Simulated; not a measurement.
# NbH2: equation of state

The task here is to estimate one member of a computed series from the others.

Method: DFT LDA, scalar-relativistic.

### Starting point

It takes space group Fm-3m (No. 225, cubic). The conventional cell has a = 4.563 Å, b = 4.563 Å, c = 4.563 Å, α = 90.00°, β = 90.00°, γ = 90.00°. Around Nb (site symmetry m-3m) lie 8 H at 1.98 Å. H (site symmetry -43m) is surrounded by 4 Nb at 1.98 Å.

As a file:

```cif
data_structure
_symmetry_space_group_name_H-M 'P 1'
_symmetry_Int_Tables_number 1
_cell_length_a 3.2265
_cell_length_b 3.2265
_cell_length_c 3.2265
_cell_angle_alpha 60.000
_cell_angle_beta 60.000
_cell_angle_gamma 60.000
_cell_volume 23.75
loop_
_atom_site_label
_atom_site_type_symbol
_atom_site_fract_x
_atom_site_fract_y
_atom_site_fract_z
_atom_site_occupancy
Nb1 Nb 0.00000 0.00000 0.00000 1
H1 H 0.25000 0.25000 0.25000 1
H2 H 0.75000 0.75000 0.75000 1
```

Atoms are numbered in the order of the input: Nb1, H2, H3.

Set-up of the first run:

input.yaml

```yaml
crystal:
  lattice:
    - [0.0, 2.250665139, 2.250665139]
    - [2.250665139, 0.0, 2.250665139]
    - [2.250665139, 2.250665139, 0.0]
  atoms:
    - { symbol: Nb, position: [0.0, 0.0, 0.0] }
    - { symbol: H, position: [0.25, 0.25, 0.25] }
    - { symbol: H, position: [0.75, 0.75, 0.75] }
kpoints:
  mp_grid: { grid: [15, 15, 15] }
  band_path:
    path:
      - [0.0, 0.0, 0.0]
      - [0.5, 0.0, 0.5]
      - [0.625, 0.25, 0.625]
      - [0.375, 0.375, 0.75]
      - [0.0, 0.0, 0.0]
      - [0.5, 0.5, 0.5]
      - [0.5, 0.25, 0.75]
      - [0.5, 0.0, 0.5]
    npoints: 5
scf:
  occupations: { method: fermi_dirac, width: 0.03 }
hamiltonian:
  xc: lda
  pseudopotentials: { kind: all_electron, lapw: { basis_error: 0.001 } }
output:
  forces: true
  stress: true
  eigenvalues: true
```

Command:

```bash
dft run input.yaml --threads 1 --pin off --max-ram 4096MiB --backend cpu --events-out ev --progress --plain --runs-dir out
```

Among the steps run: Volume × 0.96, LAPW; Volume × 0.96, PAW; Volume × 0.96, crystal datasets; Volume × 0.99, LAPW; Volume × 0.99, PAW; Volume × 0.99, crystal datasets; Volume × 1.02, LAPW; Volume × 1.02, PAW; Volume × 1.02, crystal datasets; Volume × 1.06, LAPW; Volume × 1.06, PAW; Volume × 1.06, crystal datasets.

One of the session's tables, all rows but one given; the rest of the session is left out.

It belongs to the step «The equation of state». 

| method | volume (Å³/atom) | pressure (GPa) |
| --- | --- | --- |
| LAPW | 7.600 | -0.81 |
| LAPW | 7.838 | -6.49 |
| LAPW | 8.076 | -11.33 |
| LAPW | 8.392 | -16.69 |
| PAW | 7.600 | ? |
| PAW | 7.838 | -6.45 |
| PAW | 8.076 | -11.29 |
| PAW | 8.392 | -16.66 |
| crystal datasets | 7.600 | -0.81 |
| crystal datasets | 7.838 | -6.49 |
| crystal datasets | 8.076 | -11.33 |
| crystal datasets | 8.392 | -16.69 |

**Question.** Estimate the row for PAW, 7.600.

**Answer.** pressure (GPa): -0.77. In the column «pressure (GPa)» it is the highest.

To keep in mind: Warnings in the runs' records: gradients without spin orbit, crystal datasets made.

Cost: 12 timed runs behind this (inputs of 3 atoms) took 2.2 to 13 s of wall time each (median 7.5 s), on one thread of Intel Xeon Platinum 8488C (Sapphire Rapids). The hosts were shared, and the program was a development build.
